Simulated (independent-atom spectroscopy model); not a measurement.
# Photoelectron survey of NaP₅

Material: NaP₅, density 2.35 g/cm³ (from a DFT-relaxed cell). Peak areas are calculated for a homogeneous solid (computed cross sections, dipole angular factors, TPP-2M paths, tabulated binding energies of the elements, no chemical shifts). The TPP-2M gap parameter is set to 0, which shortens the paths if the solid is an insulator. The tabulated P 2p energy lies about 5 eV above that of elemental phosphorus, near the values of phosphates. Listed are full shells bound by more than 14 eV, with kinetic energy above 150 eV and area above 1 % of the strongest (a doublet is listed only if both partners pass the cuts on binding and kinetic energy, and then whole if its stronger partner passes 1 %); Auger lines and the 2s levels of N, O and F are left out, and shallow levels are bands in real solids.

Conditions: photon energy 1486.7 eV, 45° between source and analyser.

```tsv
binding energy (eV)	assignment	relative intensity
16.2	P 3s	10.2
30.5	Na 2p	4.3
63.5	Na 2s	7.7
135.3	P 2p3/2	78.9
136.2	P 2p1/2	40.3
189.3	P 2s	100.0
1070.8	Na 1s	62.0
```
